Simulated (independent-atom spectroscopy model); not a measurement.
k-ratios are calculated against notional pure-element standards by Monte Carlo with 8000 tracks; absorption is included, secondary fluorescence is not, and H to Be give no line.

Problem. At 15 keV and take-off angle 40° a compound of density 5.397 g/cm³ gives the k-ratios In Lα 0.215, Ag Lα 0.198, Ge Lα 0.0511, Se Lα 0.349. It holds only these elements. What is its simplest formula?

Solution. The composition follows by iterating the matrix correction: In₂Ag₂GeSe₆, with mass fractions In 23.2 %, Ag 21.8 %, Ge 7.3 %, Se 47.8 %. The matrix corrections, mass fraction over k-ratio, are In 1.08, Ag 1.10, Ge 1.43, Se 1.37; the escaping fractions of the generated X-rays are In 0.85, Ag 0.81, Ge 0.48, Se 0.54.

Run: 0.68 s of CPU time on 1 thread of Intel(R) Xeon(R) Processor @ 2.60GHz (shared host), peak memory 0.87 GiB. The time includes the standards where they had not yet been cached.
